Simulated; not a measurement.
# Se on an N site in AlN, calculated

Level of theory: PBEsol, collinear spin where a state has unpaired electrons to hold, scalar-relativistic; plane waves to 420 eV (PAW set soft_2), k-mesh 2×2×2 shifted by half a step.

The relaxed host crystal (Kohn–Sham gap 4.09 eV over the whole zone):

```
Al N
1.0
     3.11378    0.00000    0.00000
    -1.55689    2.69661    0.00000
     0.00000    0.00000    4.98365
Al N
2 2
Direct
  0.66667 0.33333 0.49902
  0.33333 0.66667 0.99902
  0.66667 0.33333 0.88098
  0.33333 0.66667 0.38098
```

Supercell of 36 atoms, rows of the matrix [[-2,-1,-1],[1,2,-1],[1,-1,-1]] times the cell vectors; Se on an N site at (0.667, 0.333, 0.881) in fractions of the cell above. Atoms are relaxed at the host's cell; charged cells sit in a uniform background.

Problem. How does the lattice relax around the defect, and where do the electrons go?

Solution. Distances from the Se atom (Å), by shell of the perfect crystal:

| shell | perfect crystal | charge +1 | charge 0 |
| --- | --- | --- | --- |
| 4 Al | 1.89 | 2.27 (2.26 to 2.31) | 2.29 (2.28 to 2.31) |
| 6 N | 3.07 | 3.16 (3.10 to 3.23) | 3.15 (3.12 to 3.18) |
| 1 Al | 3.08 | 3.18 | 3.14 |
| 6 N | 3.11 | 3.13 | 3.15 |

```csv
charge,moment of the cell (μB),moment on Se (μB),gap of the cell on the mesh (eV),carriers
+1,0.00,0.00,4.76,none in the bands
0,1.00,0.00,0.18,in a band of the host or near its edge
```

On this mesh the host's own supercell has a gap of 5.15 eV.

Problem. What do these numbers say about the valence and the carriers?

Solution. At charge 0 a carrier lies in a band of the host or at its edge (levels aligned by the semicore states), so it isn't shown to be bound to the defect (semilocal functionals spread carriers too far and can miss a bound one), and no level is taken from that state.

No formation energy is given, since the neutral cell holds a carrier in a band.

Relaxed cell at charge +1:

```
AlN Se_N charge 1
1.0
    -4.6707   -2.6966   -4.9836
     0.0000    5.3932   -4.9836
     4.6707   -2.6966   -4.9836
Al Se N
18 1 17
Direct
  0.3114 0.9781 0.3114
  0.2795 0.2742 0.9430
  0.9430 0.9462 0.6075
  0.2795 0.6097 0.6075
  0.9430 0.2742 0.2795
  0.6075 0.9462 0.9430
  0.9437 0.6103 0.9437
  0.6111 0.2777 0.6111
  0.6075 0.6097 0.2795
  0.2311 0.8978 0.8417
  0.2196 0.2301 0.5635
  0.8417 0.8978 0.2311
  0.2311 0.5084 0.2311
  0.8878 0.2220 0.8878
  0.5635 0.8863 0.5635
  0.8878 0.5545 0.5554
  0.5635 0.2301 0.2196
  0.5554 0.5545 0.8878
  0.1566 0.8233 0.1566
  0.1500 0.1533 0.8159
  0.8159 0.8167 0.4866
  0.1500 0.4826 0.4866
  0.8159 0.1533 0.1500
  0.4866 0.8167 0.8159
  0.8164 0.4831 0.8164
  0.4799 0.1466 0.4799
  0.4866 0.4826 0.1500
  0.4374 0.1041 0.0950
  0.4269 0.4270 0.7604
  0.0950 0.1041 0.4374
  0.4374 0.7616 0.4374
  0.0922 0.4191 0.0922
  0.7604 0.0936 0.7604
  0.0922 0.7589 0.7524
  0.7604 0.4270 0.4269
  0.7524 0.7589 0.0922
```

Caveats: semilocal functionals make gaps too small, which shifts levels too; small supercell, so energies and levels can be off by tenths of an eV; the atoms kept the symmetry of the start, so a distorted state could lie lower.

Selenium has one valence electron more than the nitrogen it replaces, so the positive cell corresponds to a filled-shell, selenide-like ion, and the neutral cell has one electron left over. That electron gives a cell moment of 1.00 μB but none on Se, which fits a donor whose electron enters conduction states of the host rather than a selenium p orbital.

The relaxation is mainly a size effect. The four Al neighbours move out from 1.89 Å to 2.27 Å in the positive cell and 2.29 Å in the neutral one, so the extra electron hardly matters. Even so, these Al–Se contacts remain somewhat short for such a bond, which suggests that the stiff nitride lattice keeps the large anion under compression. The narrower gap of the positive cell, 4.76 eV against 5.15 eV for the host, may reflect Se p states raised above the N p valence band, though strain around the impurity could also contribute. Whether the donor would capture a second electron and become a deep DX-type acceptor remains open without the negative charge state.

Cost: 6 of the runs behind this took 1.1 to 44 s of wall time each (median 4.7 s), on 8 threads of Arm Neoverse V1. Among them: PBEsol single point (36 atoms), 2.3 s; PBEsol cell relaxation (4 atoms), 2.8 s; PBEsol phonon run, 6.7 s; PBEsol relaxation (2 runs, 36 atoms), 15 to 44 s each. Launch command: `dft run input.yaml --threads 8 --pin off --max-ram 16384MiB --backend cpu --events-out ev --progress --plain --runs-dir out`. This isn't a like-for-like benchmark. The machines were shared, so the times are rough. The program was a development build.
